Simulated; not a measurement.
## Fixed-spin-moment curve of NbCr2

System: NbCr2, a measured crystal structure (space group Fd-3m); the cell holds 6 atoms. Source: COD entry 1524739; it may be a high-temperature, high-pressure or metastable form.

```xyz
6
Lattice="0.0000 3.4870 3.4870 3.4870 0.0000 3.4870 3.4870 3.4870 0.0000" Properties=species:S:1:pos:R:3 pbc="T T T"
Nb    3.4870    3.4870    3.4870
Nb    5.2305    5.2305    5.2305
Cr    0.8718    0.8718    0.8718
Cr    0.8718    2.6153    2.6153
Cr    2.6153    2.6153    0.8718
Cr    2.6153    0.8718    2.6153
```

Atoms are numbered from 1 in the order listed.

Level of theory: DFT, PBE, PAW, plane waves, scalar-relativistic.

```yaml
plane_wave_cutoff: 420 eV
k_point_mesh: 6×6×6 (Γ-centred)
occupations: Fermi–Dirac smearing, 0.1 eV
```

Moments by site are taken inside atomic spheres; the rest lies between them.

For a metal this mesh leaves errors of several meV/atom.

Each run fixes N↑ − N↓ and starts with that moment spread in parallel over the Nb, Cr atoms; no search for lower states follows. Energies are free energies per cell above the lowest run, the runs with a free moment included. A row is the solution that its start led to, not a proven minimum at that M. The run at M = 0 starts without moments and gives the spin-unpolarised solution; a state with cancelling moments wasn't tried, and may lie lower. The program warns that the SCF threshold is loose for stress, so pressures can be off by 0.1 GPa or more.

The run at M = 4.20 μB took 4.4 s on 2 threads of x86-64 server CPU, on a shared host, peak memory 0.5 GiB.

```json
{"fixed M (μB/cell)": "0.00", "F − F(lowest) (meV/cell)": "0", "moments of Nb1 Nb2 Cr3 Cr4 Cr5 Cr6 (μB)": "0.00 0.00 0.00 0.00 0.00 0.00", "pressure (GPa)": "-2.5"}
{"fixed M (μB/cell)": "1.05", "F − F(lowest) (meV/cell)": "39", "moments of Nb1 Nb2 Cr3 Cr4 Cr5 Cr6 (μB)": "0.05 0.05 0.20 0.20 0.20 0.20", "pressure (GPa)": "-2.4"}
{"fixed M (μB/cell)": "2.10", "F − F(lowest) (meV/cell)": "189", "moments of Nb1 Nb2 Cr3 Cr4 Cr5 Cr6 (μB)": "0.08 0.08 0.42 0.42 0.42 0.42", "pressure (GPa)": "-2.0"}
{"fixed M (μB/cell)": "3.15", "F − F(lowest) (meV/cell)": "489", "moments of Nb1 Nb2 Cr3 Cr4 Cr5 Cr6 (μB)": "0.12 0.12 0.61 0.61 0.61 0.61", "pressure (GPa)": "-1.2"}
{"fixed M (μB/cell)": "4.20", "F − F(lowest) (meV/cell)": "892", "moments of Nb1 Nb2 Cr3 Cr4 Cr5 Cr6 (μB)": "0.16 0.16 0.80 0.80 0.80 0.80", "pressure (GPa)": "-0.3"}
{"fixed M (μB/cell)": "5.25", "F − F(lowest) (meV/cell)": "1357", "moments of Nb1 Nb2 Cr3 Cr4 Cr5 Cr6 (μB)": "0.20 0.20 0.99 0.99 0.99 0.99", "pressure (GPa)": "0.8"}
{"fixed M (μB/cell)": "6.30", "F − F(lowest) (meV/cell)": "1878", "moments of Nb1 Nb2 Cr3 Cr4 Cr5 Cr6 (μB)": "0.23 0.23 1.18 1.18 1.18 1.18", "pressure (GPa)": "2.3"}
{"fixed M (μB/cell)": "7.35", "F − F(lowest) (meV/cell)": "2456", "moments of Nb1 Nb2 Cr3 Cr4 Cr5 Cr6 (μB)": "0.25 0.25 1.38 1.38 1.38 1.38", "pressure (GPa)": "4.5"}
{"fixed M (μB/cell)": "8.40", "F − F(lowest) (meV/cell)": "3080", "moments of Nb1 Nb2 Cr3 Cr4 Cr5 Cr6 (μB)": "0.26 0.26 1.60 1.60 1.60 1.60", "pressure (GPa)": "7.4"}
```

The lowest fixed-moment run is the one at M = 0.00 μB (0 meV). With the constraint released: “parallel moments scaled by 0.1, free total moment [Nb1 0.10, Nb2 0.10, Cr3 0.30, Cr4 0.30, Cr5 0.30, Cr6 0.30 μB]” ends at 0.00 μB, 0 meV; “parallel moments, free total moment [Nb1 1.00, Nb2 1.00, Cr3 3.00, Cr4 3.00, Cr5 3.00, Cr6 3.00 μB]” ends at 0.00 μB, 0 meV.
